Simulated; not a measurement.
A plane-wave DFT run (scalar-relativistic PAW potentials unless the input names others): input and command.

```yaml
crystal:
  lattice:
    - [3.2493987239, 0.0, 0.0]
    - [-1.6246993619, 2.8140618419, 0.0]
    - [0.0, 0.0, 5.2038]
  atoms:
    - { symbol: Zn, position: [0.3333333333, 0.6666666667, 0.0] }
    - { symbol: Zn, position: [0.6666666667, 0.3333333333, 0.5] }
    - { symbol: O, position: [0.3356326702, 0.6603847615, 0.3821] }
    - { symbol: O, position: [0.6689660035, 0.3270514282, 0.8821] }
basis:
  ecutwfc: 420
kpoints:
  mp_grid: { grid: [12, 12, 6], kspacing: 0.3 }
hamiltonian:
  xc: lda
scf:
  occupations: { method: gaussian, width: 0.05 }
  max_iter: 50
output:
  forces: true
  eigenvalues: true
  stress: true
```

```bash
dft run input.yaml --threads 1 --pin off --max-ram 2560MiB --backend cpu --events-out ev --progress --plain --runs-dir out
```

Problem. What will the program do with this input?

Solution. The program refuses it, because of a mesh typed together with a spacing (kpoints.mp_grid.kspacing: not typed → 0.3). Without that key it is accepted.

Abridged log:
```
Error: invalid value for `kpoints.mp_grid.kspacing`: mutually exclusive with `grid` — set one or the other
```